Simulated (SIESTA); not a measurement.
**LaTe under changes of volume**

One of the cells (33.991 Å³/atom); the others are scaled copies at fixed shape and fractional positions:

```
La Te
1.0
     0.00000    3.23931    3.23931
     3.23931    0.00000    3.23931
     3.23931    3.23931    0.00000
La Te
1 1
Direct
  0.00000 0.00000 0.00000
  0.50000 0.50000 0.50000
```

| Property | Result |
| --- | --- |
| Program | SIESTA 5.4.2 |
| Functional | PBE |
| Potentials or basis | PseudoDojo 0.4 standard (PBE files) |
| Basis | DZP (energy shift 0.003 Ry; two zetas on semicore shells) |
| Grid cutoff | 800 Ry |
| Energy shift | 0.003 Ry |
| k mesh | 7 × 7 × 7 |
| Occupations | fermi-dirac, width 0.05 eV |
| Spin | no spin polarisation |

| volume (Å³/atom) | energy over the lowest point (meV/atom) | pressure (GPa) |
| --- | --- | --- |
| 31.325 | 83.59 | 7.9 |
| 31.991 | ? | ? |
| 32.658 | 32.02 | 4.6 |
| 33.991 | 5.68 | 1.9 |
| 34.657 | 0.84 | 0.7 |
| 35.324 | 0.00 | -0.3 |

What does the run at 31.991 Å³/atom give?

Energy over the lowest point 54.28 meV/atom; pressure 6.2 GPa.

Worked out: A Birch-Murnaghan fit of order 3 (a polynomial in V^(-2/3)) to the other rows has its minimum at 35.08 Å³/atom with B0 = V·E''(V) = 53 GPa and B' = 4.8. It gives 54.25 meV/atom at 31.991 Å³/atom, against the run's 54.28, and -dE/dV = 6.2 GPa, against 6.2.

Energies are extrapolated to zero smearing.

Caveats: the basis of atomic orbitals isn't converged, which shifts pressures, moduli and gaps.

Time and hardware: 6 timed runs behind this (PBE single point; inputs of 2 atoms) needed 51 to 70 s of wall time each (median 56 s), on one thread of Arm Neoverse V1. Launch command of the longest: `siesta LaTe.fdf > LaTe.out 2>&1`. The hosts were shared with other jobs, which can slow a run.
